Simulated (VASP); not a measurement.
# CaS, energy difference of two geometries: which settings are enough?

CaS, Fm-3m (no. 225), 2 atoms in the cell. PBE, energy difference of two geometries; PAW potentials Ca_sv, S (PBE set). VASP 6.6.1.

Wanted: energy difference within 0.125 meV/atom.

What the run is for: energy difference; Second geometry: volume scaled by 1.06.

The series start from Plane-wave cutoff (eV): 340; k-point mesh: 7 × 7 × 7; Precision mode (PREC): Accurate; Aspherical gradient terms in the spheres (LASPH): yes; Electronic algorithm: ALGO=Normal. Each series keeps the choices made before it, and each single choice may use up half of a tolerance. Times cover all steps of a run.

## Plane-wave cutoff (eV)

| Plane-wave cutoff (eV) | Energy difference (meV/atom) | Time (s) |
|---|---|---|
| 210 | 5.53 | 8.4 |
| 260 | 4.95 | 13 |
| 300 | 5.46 | 11 |
| 340 | 5.50 | 15 |
| 400 | 5.56 | 18 |
| 460 | 5.55 | 20 |
| 560 | 5.57 | 24 |
| 700 (reference) | 5.63 | 36 |

Chosen: 560, the loosest value from which every tighter one stays within half of the tolerance.

## k-point mesh

| k-point mesh | Energy difference (meV/atom) | Time (s) |
|---|---|---|
| 2 × 2 × 2 | -19.46 | 8.4 |
| 3 × 3 × 3 | 1.88 | 9.0 |
| 4 × 4 × 4 | 4.79 | 13 |
| 6 × 6 × 6 | 5.53 | 20 |
| 7 × 7 × 7 | 5.57 | 24 |
| 8 × 8 × 8 | 5.58 | 30 |
| 11 × 11 × 11 | 5.59 | 54 |
| 13 × 13 × 13 (reference) | 5.59 | 77 |

Chosen: 6 × 6 × 6.

## Precision mode (PREC)

| Precision mode (PREC) | Energy difference (meV/atom) | Time (s) |
|---|---|---|
| SingleN | 5.54 | 10 |
| Normal | 5.53 | 12 |
| Accurate (reference) | 5.53 | 20 |

Chosen: SingleN.

## Aspherical gradient terms in the spheres (LASPH)

| Aspherical gradient terms in the spheres (LASPH) | Energy difference (meV/atom) | Time (s) |
|---|---|---|
| yes | 5.54 | 10 |
| no | 5.53 | 8.1 |

Chosen: no; it saves 2.4 s of 10.

## Electronic algorithm

| Electronic algorithm | Energy difference (meV/atom) | Time (s) |
|---|---|---|
| ALGO=Normal | 5.53 | 8.1 |
| ALGO=Fast | 5.53 | 15 |
| ALGO=VeryFast | 5.53 | 16 |
| ALGO=All ISEARCH=1 | 5.53 | 11 |
| ALGO=All ISEARCH=0 | 5.53 | 11 |
| ALGO=Damped TIME=0.4 | no result | 17 |
| ALGO=Damped TIME=0.1 | no result | 18 |

Chosen: ALGO=Normal; no other choice that stays within half of the tolerance saves 30 % of the time.

## All choices together

| Input | Energy difference (meV/atom) | Time (s) |
|---|---|---|
| the program's defaults (naive) | 4.26 | 2.5 |
| chosen settings | 5.53 | 8.1 |
| reference settings throughout | 5.64 | 116 |

The tolerance is met.

## The input

INCAR:
```
SYSTEM = CaS
GGA = PE
ISMEAR = 0
SIGMA = 0.03
LWAVE = .FALSE.
LCHARG = .FALSE.
ISIF = 2
PREC = SingleN
LASPH = .FALSE.
LREAL = .FALSE.
ALGO = Normal
EDIFF = 1E-6
NELM = 120
GGA_COMPAT = .FALSE.
ENCUT = 560
EFERMI = MIDGAP
```

KPOINTS:
```
Automatic mesh
0
Gamma
  6 6 6
  0 0 0
```

POSCAR.step1:
```
CaS
1.0
    0.0000000000      2.8430000000      2.8430000000
    2.8430000000      0.0000000000      2.8430000000
    2.8430000000      2.8430000000      0.0000000000
Ca S
1 1
Direct
    0.0000000000      0.0000000000      0.0000000000
    0.5000000000      0.5000000000      0.5000000000
```

POSCAR.step2:
```
CaS
1.0
    0.0000000000      2.8987592541      2.8987592541
    2.8987592541      0.0000000000      2.8987592541
    2.8987592541      2.8987592541      0.0000000000
Ca S
1 1
Direct
    0.0000000000      0.0000000000      0.0000000000
    0.5000000000      0.5000000000      0.5000000000
```

Commands (each step's output is kept before the next begins):
```
cat potpaw_PBE.64/Ca_sv/POTCAR potpaw_PBE.64/S/POTCAR > POTCAR
cp POSCAR.step1 POSCAR
mpirun -np 1 vasp_std > vasp.out
cp POSCAR.step2 POSCAR
mpirun -np 1 vasp_std > vasp.out
```

The chosen input took VASP 6.6.1 8.1 s on 1 core (AMD EPYC 7R13 (Zen 3)), a shared host.

## An input that fails: too few electronic steps

The electronic loop stops at its limit of 5 steps.

Changes against the starting input:
```
- NELM = 120
+ NELM = 5
```
